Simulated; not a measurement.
## Response of YbSb to small distortions

```
CELL_PARAMETERS angstrom
0.00000 2.96100 2.96100
2.96100 0.00000 2.96100
2.96100 2.96100 0.00000
ATOMIC_POSITIONS crystal
Yb 0.00000 0.00000 0.00000
Sb 0.50000 0.50000 0.50000
```

Atoms are numbered in the order listed.

The geometry is COD entry 9008773, unchecked; take it as a test cell.

Semilocal functionals without a Hubbard term describe localised f shells poorly; where the shell is localised, the real material differs.

Spin–orbit coupling is left out, though it moves levels of the heavy atoms by tenths of an eV or more.

All numbers below come from an electronic-structure code, DFT, PBE, all-electron LAPW, scalar-relativistic.

Numerical set-up: a Γ-centred 11×11×11 k mesh, Fermi–Dirac smearing of 0.05 eV, basis error target 0.5 meV/atom, no spin polarisation.

The unchanged cell is at 9.33 GPa, so energy changes include a term −P ΔV where the volume moves.

In a metal, stresses and small energies carry noise from the k mesh.

x, y and z are the Cartesian axes of the cell as listed; fractional coordinates follow a strain, and an engineering shear is twice the off-diagonal strain component.

(1) One change gave: energy change +125 meV/atom; stress change (xx, yy, zz, yz, xz, xy) 7.87, 7.87, 0.96, 0.00, 0.00, 0.00 GPa, compression positive. Which change was it?
A. x and y strained by -3 %, z held
B. z strained by -3 % at fixed volume
C. atom 2 (Sb) moved by (0.0693, 0.0693, 0.0693) Å

## Answers

(1) A. For z strained by -3 % at fixed volume: energy change +22 meV/atom; stress change (xx, yy, zz, yz, xz, xy) -2.65, -2.65, 6.45, 0.00, 0.00, 0.00 GPa, compression positive. For atom 2 (Sb) moved by (0.0693, 0.0693, 0.0693) Å: energy change +26 meV/atom; stress change (xx, yy, zz, yz, xz, xy) 0.36, 0.36, 0.36, -0.22, -0.22, -0.22 GPa, compression positive; change of the force on Sb2 (-0.500, -0.500, -0.500) eV/Å.

Timing: 4 timed runs behind this (inputs of 2 atoms) needed 48 s to 3.4 min of wall time each, on one thread (processor not recorded). The program was a development build.
